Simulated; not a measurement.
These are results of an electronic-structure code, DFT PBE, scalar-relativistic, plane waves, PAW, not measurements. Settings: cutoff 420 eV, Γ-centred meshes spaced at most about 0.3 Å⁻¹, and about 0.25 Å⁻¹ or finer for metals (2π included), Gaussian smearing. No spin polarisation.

Temperature and zero-point effects are left out.

Task: Order these relaxed structures of GeMo3 by energy, lowest first, with the energy over the lowest of them.
A.

Space group P6_3/mmc (No. 194). a = 5.514 Å, b = 5.514 Å, c = 4.686 Å, α = 90.00°, β = 90.00°, γ = 120.00°
```tsv
atom	site	symmetry	x	y	z
Ge	2c	-6m2	0.3333	0.6667	0.2500
Mo	6h	mm2	0.8360	0.6720	0.2500
```

B.

Space group Pm-3m (No. 221). a = 3.953 Å, b = 3.953 Å, c = 3.953 Å, α = 90.00°, β = 90.00°, γ = 90.00°
```json
{"atom": "Ge", "site": "1a", "symmetry": "m-3m", "x": "0.0000", "y": "0.0000", "z": "0.0000"}
{"atom": "Mo", "site": "3c", "symmetry": "4/mm.m", "x": "0.0000", "y": "0.5000", "z": "0.5000"}
```

Result: A (0 meV/atom), B (125 meV/atom). Forms: A Ni3Sn (D0_19) type, P6_3/mmc; B Cu3Au (L1_2) type, Pm-3m. Counting Mo atoms around Ge (those within 1.25 times the shortest such distance or 1.15 times the sum of covalent radii): A has Ge 12; B has Ge 12. Both come from invented guesses. The lowest form computed isn't among them: it has the A15 type, space group Pm-3n (No. 223), 15.2 Å³/atom, is reached from a Materials Project cell and lies 179 meV/atom below the best shown. Even the lowest of the cells shown lies +0.03 eV/atom against the elements.

Cells relaxed within their symmetry can be saddle points. Some types were kept out of the candidates beforehand, so the set may lack a known form.
